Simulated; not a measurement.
A single-point run of the program (plane waves, PAW) on YOF (started from an entry of an open crystallographic database), with the lines that name the functional removed. The cell was relaxed with r2SCAN and then strained (xy shear, engineering strain (angle) -2.37 %), with the atoms relaxed again with r2SCAN; k points keep the names of the unstrained zone.

```cif
data_structure
_symmetry_space_group_name_H-M 'P 1'
_symmetry_Int_Tables_number 1
_cell_length_a 6.6640
_cell_length_b 6.6788
_cell_length_c 6.6714
_cell_angle_alpha 33.394
_cell_angle_beta 32.733
_cell_angle_gamma 33.065
_cell_volume 78.64
loop_
_atom_site_label
_atom_site_type_symbol
_atom_site_fract_x
_atom_site_fract_y
_atom_site_fract_z
_atom_site_occupancy
Y1 Y 0.24032 0.24273 0.24151 1
Y2 Y 0.75968 0.75727 0.75849 1
O1 O 0.11897 0.12350 0.12137 1
O2 O 0.88103 0.87650 0.87863 1
F1 F 0.37080 0.36835 0.36940 1
F2 F 0.62920 0.63165 0.63060 1
```

```
Crystal: 6 atoms, lattice volume = 78.644 Å³
Basis set: ecut = 420 eV, 1525 PW (Γ), FFT grids on a1−a2, a1, −a1+a3
Bands: 29, of which v1, the nominal top of the filled ones, is band 24 counted from 1 (23 counted from 0)
Symmetry: 2 space group operations
Space group: P-1 (ITA 2)
k-points: 260 of 512
SCF converged after 6 iterations
Free energy (F): -10461.648852 eV
Fermi energy:    10.799251 eV
--- Forces (eV/Å), atoms counted from 1 ---
  atom   1  Y       0.00117    -0.00002    -0.11395
  atom   2  Y     -0.00117      0.00002      0.11395
  atom   3  O     -0.00062    -0.00003      0.01141
  atom   4  O       0.00062      0.00003    -0.01141
  atom   5  F       0.00296      0.00003      0.01110
  atom   6  F     -0.00296    -0.00003    -0.01110
--- Stress (GPa, compression-positive) ---
        2.969436       1.558984       0.607258
        1.558984       2.972562      -0.010713
        0.607258      -0.010713       3.106225
  P = ⅓ Tr σ = 3.0161 GPa (30.161 kbar)
--- Band table (eV; the first three rows and the last of 260) ---
  k-point 0: bands = […, 6.5615, 6.7446, 6.8144, 7.2957, 7.3425, 8.1395, 13.8848, 14.4480, 14.5682, 15.0615, …]
  k-point 1: bands = […, 6.6056, 6.7222, 6.8182, 7.2077, 7.3979, 8.0851, 14.3160, 14.4864, 14.5824, 14.7502, …]
  k-point 2: bands = […, 6.2244, 6.6528, 6.9654, 7.3603, 7.6005, 8.0105, 14.1549, 14.6725, 14.7608, 15.3206, …]
  k-point 259: bands = […, 6.3264, 6.8411, 6.9146, 7.1255, 7.1703, 7.7725, 14.4182, 14.5256, 14.6372, 15.1948, …]
```

Levels at the listed points, from bands.tsv (eV from the Fermi energy, bands near the gap, counted from 0):
```tsv
# k_distance	band_19	band_20	band_21	band_22	band_23	band_24	band_25	band_26	band_27
# fermi_ev = 10.799251
# [0, 0, 0] at k_distance = 0.000000
# [0.5, 0.5, 0.5] at k_distance = 0.498588
# [0.8131636615, 0.1868363385, 0.5] at k_distance = 1.535350
# [0.5, -0.1868363385, 0.1868363385] at k_distance = 1.886898
# [0.5, 0, 0] at k_distance = 2.499060
# [0.3434181693, -0.3434181693, 0] at k_distance = 3.086087
# [0.6565818307, 0, 0.3434181693] at k_distance = 3.423574
# [0.5, 0, 0.5] at k_distance = 3.947247
# [0.5, -0.1681527047, 0.1681527047] at k_distance = 4.526579
# [0.052083, 0.385417, -0.28125] at k_distance = 6.425874
# [-0.005208, 0.328125, -0.333333] at k_distance = 6.482160
# levels_relative_to = fermi_ev
0.000	-4.055	-3.985	-3.504	-3.457	-2.660	3.086	3.649	3.769	4.262
0.499	-3.958	-3.885	-3.674	-3.629	-3.027	3.619	3.726	3.838	4.396
1.535	-3.891	-3.847	-3.213	-3.136	-2.542	2.508	4.116	4.374	4.855
1.887	-3.896	-3.847	-3.220	-3.134	-2.550	2.500	4.149	4.339	4.830
2.499	-4.196	-3.804	-3.207	-2.885	-2.837	3.207	3.837	4.194	4.854
3.086	-3.902	-3.850	-3.191	-3.145	-2.533	2.496	4.185	4.284	4.893
3.424	-3.900	-3.856	-3.176	-3.165	-2.538	2.493	4.204	4.265	4.873
3.947	-4.126	-3.941	-3.088	-2.928	-2.855	2.987	4.059	4.245	4.651
4.527	-3.901	-3.862	-3.178	-3.156	-2.534	2.496	4.196	4.286	4.826
6.426	-3.892	-3.853	-3.196	-3.129	-2.523	2.491	4.172	4.292	4.896
6.482	-3.886	-3.861	-3.195	-3.130	-2.524	2.490	4.205	4.258	4.893
```
In order the rows are Γ, T, H₂, H₀, L, S₀, S₂, F, (1/2, -0.168, 0.168), (0.052, 0.385, -0.281), (-0.005, 0.328, -1/3).

**Question.** Which functional gave these numbers?
A. r2SCAN
B. Hartree-Fock
C. PBE
D. LDA

**Answer.** C. PBE. There is no exchange loop, so no exact exchange. The PBE gap is indirect, 5.013 eV (k = (0.052, 0.385, -0.281) to k = (-0.005, 0.328, -1/3)), below the direct gap of 5.014 eV at k = (-0.005, 0.328, -1/3). Least and direct gap differ so little that the kind isn't settled. Within one family of functionals the choice rests on the size of the gap and stress, not on a line of the log.

Command: `dft run input.yaml --threads 4 --pin off --max-ram 4608MiB --backend cpu --events-out ev --progress --plain --runs-dir out`. Wall time 12 s on 4 threads of Intel(R) Xeon(R) Processor @ 2.70GHz (shared host); peak host memory 0.71 GiB.

No spin polarisation and no zero-point or thermal motion.
